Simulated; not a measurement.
Size effect of resistivity from band structure

Plane-wave DFT, PBE, scalar-relativistic PAW potentials, cutoff 420 eV, no spin-orbit coupling; no spin polarisation. Relaxed crystals; Boltzmann transport at 300 K with one relaxation time τ for all states, on bands interpolated from the mesh shown (Fermi–Dirac smearing 0.15 eV in the self-consistent run). A star marks a structure that wasn't matched here to a measured phase, so it may never have been made and needn't be stable; unstarred phases aren't always the most stable ones.

| metal | k mesh | σ/τ xx, yy, zz (10²⁰ Ω⁻¹ m⁻¹ s⁻¹) | N(E_F) (states eV⁻¹ nm⁻³, both spins) |
| --- | --- | --- | --- |
| AlRu (Pm-3m) | 14×14×14 | 12.01, 12.01, 12.01 | 61.5 |
| Au (Fm-3m) | 20×20×20 | 15.58, 15.58, 15.58 | 16.2 |
| SnAu (P6_3/mmc) | 12×12×8 | 11.19, 11.19, 9.06 | 14.6 |
| TiAl₃ (Pm-3m)* | 10×10×10 | 7.09, 7.09, 7.09 | 36.2 |
| Rh (Fm-3m) | 20×20×20 | 19.71, 19.71, 19.71 | 95.1 |
| TaRu (Pm-3m) | 14×14×14 | 7.86, 7.86, 7.86 | 114.2 |

Task: Get the Fermi velocity and ρλ of each, along its best-conducting axis, without knowing τ.

Result: The trace of σ/τ is e²N(E_F)⟨v²⟩, which gives the root mean square velocity. With ρ = 1/((σ/τ)τ) and λ = vτ the time drops out: ρλ = v/(σ/τ).
| metal | v (10⁵ m/s) | ρλ (10⁻¹⁶ Ω m²) |
| --- | --- | --- |
| Rh (Fm-3m) | 6.23 | 3.2 |
| TaRu (Pm-3m) | 3.59 | 4.6 |
| AlRu (Pm-3m) | 6.05 | 5.0 |
| TiAl₃ (Pm-3m)* | 6.05 | 8.5 |
| Au (Fm-3m) | 13.40 | 8.6 |
| SnAu (P6_3/mmc) | 11.58 | 10.3 |

ρλ measures the inverse of the Fermi surface's area in k space (1/(ρλ) = e²S_F/(12π³ħ) for an isotropic metal), not the velocity: slow d electrons on a large surface can match fast s electrons. Copper's value in the literature is about 6.7×10⁻¹⁶ Ω m².

Task: How much resistivity do surfaces and grain boundaries add in a square wire 6 nm wide, with diffuse surfaces, grains as wide as the wire and a reflection coefficient of 0.3?

Result: In the common approximations to Fuchs–Sondheimer and Mayadas–Shatzkes, Δρ = ρλ [3(1 − p)/(4d) + 3R/(2D(1 − R))], with specularity p = 0, R = 0.3, and width d and grain size D both 6 nm, so Δρ = ρλ × 2.32×10⁸ m⁻¹: Rh (Fm-3m) 7.3 μΩ cm, TaRu (Pm-3m) 10.6 μΩ cm, AlRu (Pm-3m) 11.7 μΩ cm, TiAl₃ (Pm-3m)* 19.8 μΩ cm, Au (Fm-3m) 20.0 μΩ cm, SnAu (P6_3/mmc) 24.0 μΩ cm. The rise is smallest in Rh (Fm-3m). The wire's resistivity is this plus the bulk value, which needs phonon and disorder scattering and wasn't computed, so a small ρλ is needed but not enough: a wire metal must also be stable, stay ordered and resist electromigration and oxidation. One τ for all states gives, as a rule, a lower ρλ than one λ would, by some tens of per cent where velocities vary over the Fermi surface, which flatters d metals against copper, and the values hang on the mesh; the best axis of an anisotropic metal needs oriented grains, and the mean velocity understates λ along it.

Spin-orbit coupling, left out, matters for the members with heavy elements.

Cost: about 25 core-minutes for the runs cited, on AMD EPYC 7R13 Processor (Zen 3), AMD EPYC 7R43 (Zen 3), Intel Xeon 6975P-C (Granite Rapids) and other processors (shared hosts).